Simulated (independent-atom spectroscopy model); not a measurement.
## Electron backscattering and penetration of CsHF₂

Material: CsHF₂, density 3.929 g/cm³ (from a DFT-relaxed cell). Simulated by single-scattering Monte Carlo in a thick homogeneous target (6000 tracks per energy, so values carry statistical noise): Dirac partial-wave elastic cross sections of free atoms and continuous slowing down by the Joy-Luo formula, without straggling or secondary electrons. Tracks are followed down to 3 % of the beam energy or 100 eV, whichever is larger.

Beam tilt 70° from the normal.

```
beam (keV)  backscatter coefficient  mean exit energy / beam energy  depth holding 99 % of tracks (nm)  median deposition depth (nm)  radius holding 90 % of exits (nm)
         5                     0.59                            0.80                                220                            52                                140
         7                     0.60                            0.81                                380                            89                                230
        10                     0.61                            0.81                                680                           160                                410
```

Run: 0.45 s of CPU time on 1 thread of Intel(R) Xeon(R) Processor @ 2.60GHz (shared host), peak memory 0.87 GiB.
